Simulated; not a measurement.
**WN2: a single-point run**

The task is a single-point run on WN2. The structure is shown as the input types it.

Program: an electronic-structure code. Level of theory: density functional or hybrid calculation with the settings of its input, plane waves (as first typed). These are calculated values, not measurements.

### Step 1. Starting point

It takes space group P6_3/mmc (No. 194, hexagonal). The conventional cell has a = 2.916 Å, b = 2.916 Å, c = 7.747 Å, α = 90.00°, β = 90.00°, γ = 120.00°. Around W (site symmetry -6m2) lie 6 N at 2.09 Å. N (site symmetry 3m) has 1 N at 1.40 Å as nearest neighbours.

Structure file:

```cif
data_structure
_symmetry_space_group_name_H-M 'P 1'
_symmetry_Int_Tables_number 1
_cell_length_a 2.9160
_cell_length_b 2.9160
_cell_length_c 7.7467
_cell_angle_alpha 90.000
_cell_angle_beta 90.000
_cell_angle_gamma 120.000
_cell_volume 57.04
loop_
_atom_site_label
_atom_site_type_symbol
_atom_site_fract_x
_atom_site_fract_y
_atom_site_fract_z
_atom_site_occupancy
W1 W 0.33333 0.66667 0.75000 1
W2 W 0.66667 0.33333 0.25000 1
N1 N 0.00000 0.00000 0.90951 1
N2 N 0.00000 0.00000 0.09049 1
N3 N 0.00000 0.00000 0.40951 1
N4 N 0.00000 0.00000 0.59049 1
```

### Step 2. Input and run

input.yaml reads:

```yaml
crystal:
  lattice:
    - [2.9159708062, 0.0, 0.0]
    - [-1.4579854031, 2.5253047948, 0.0]
    - [0.0, 0.0, 7.7467071269]
  atoms:
    - { symbol: W, position: [0.3333333333, 0.6666666667, 0.75] }
    - { symbol: W, position: [0.6666666667, 0.3333333333, 0.25] }
    - { symbol: "N", position: [0.0, 0.0, 0.909512655] }
    - { symbol: "N", position: [0.0, 0.0, 0.090487345] }
    - { symbol: "N", position: [0.0, 0.0, 0.409512655] }
    - { symbol: "N", position: [0.0, 0.0, 0.590487345] }
kpoints:
  mp_grid: { grid: [6, 6, 2] }
hamiltonian:
  xc: hse06
scf:
  occupations: { method: fixed }
  n_extra_bands: 5
  exx: { max_outer_iter: 2 }
output:
  forces: true
  stress: true
  eigenvalues: true
```

The run is started by

```sh
> dft run input.yaml --threads 4 --pin off --max-ram 4608MiB --backend cpu --events-out ev --progress --plain --runs-dir out
```

What happens when this is run?

The run converged and reported no error, with warnings (stress exchange threshold loose, stress scf threshold loose). Its log warns: «output.stress: scf.convergence.dr2_threshold = 1e-7 eV (the SCF's general default) is looser than the 6e-10 eV advised for a printed stress (1e-10 eV for each atom of the ...»

The suspect setting: scf.exx.max_outer_iter is 2. What could go wrong: too low a cap on iterations. It still converged here, which does not make the setting sound.

To check: delete scf.exx.max_outer_iter (the default then holds).

Two timed runs behind this (inputs of 6 atoms) took 32 s of wall time each, on 4 threads of Intel Xeon at 2.5 GHz (Skylake/Cascade Lake). Among them: HSE06 single point, 32 s. The hosts were shared with other jobs. The program was a development build.
